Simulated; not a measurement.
Nb2O5:

```
Nb O
1.0
     6.76389   -1.92941    0.00000
     6.76389    1.92941    0.00000
    -0.06120    0.00000    4.01819
Nb O
2 5
Direct
  0.14652 0.14652 0.06806
  0.85348 0.85348 0.93194
  0.31490 0.31490 0.99457
  0.68510 0.68510 0.00543
  0.00000 0.00000 0.00000
  0.14904 0.14904 0.51563
  0.85096 0.85096 0.48437
```

The cell comes from a database or a generator and needn't be the stable form of this composition.

The cell isn't the ideal one: strained by +4 %.

* Program: an electronic-structure code
* Task: relaxation of the atoms
* Functional: PBE
* Potentials or basis: built-in PAW
* Cutoff: 420 eV (not typed: the program's choice for these potentials)
* k mesh: 5 × 5 × 5
* Occupations: fermi-dirac, width 0.05 eV
* Spin: no spin polarisation

At the start: volume 14.98 Å³/atom.

Where does the relaxation end?

Over 6 steps the energy falls by 12.5 meV/atom; space group C2/m (No. 12, to 0.05 Å).

Step by step:
| step | energy change (eV) | largest force (eV/Å) |
| --- | --- | --- |
| 1 | 0.0000 | 1.1628 |
| 2 | -0.0810 | 0.1330 |
| 3 | -0.0870 | 0.0748 |
| 4 | -0.0874 | 0.0320 |
| 5 | -0.0876 | 0.0033 |
| 6 | -0.0876 | 0.0033 |

Final structure:
```
CELL_PARAMETERS angstrom
6.76389 -1.92941 0.00000
6.76389 1.92941 0.00000
-0.06120 0.00000 4.01819
ATOMIC_POSITIONS crystal
Nb 0.14350 0.14350 0.05259
Nb 0.85650 0.85650 0.94741
O 0.31511 0.31511 0.00171
O 0.68489 0.68489 0.99829
O 0.00000 0.00000 0.00000
O 0.14611 0.14611 0.49697
O 0.85389 0.85389 0.50303
```

Caveat: the pressure holds a Pulay correction of +0.6 GPa for the finite cutoff; the thresholds are loose for stress.

The PBE relaxation behind this (7 atoms in its input) took 12 s on 4 threads of AMD EPYC 7R13 (Zen 3), with a peak memory of 0.54 GiB. Launch command: `dft run input.yaml --threads 4 --pin off --max-ram 11264MiB --backend cpu --events-out ev --progress --plain --runs-dir out`. The host was shared, and the program was a development build.
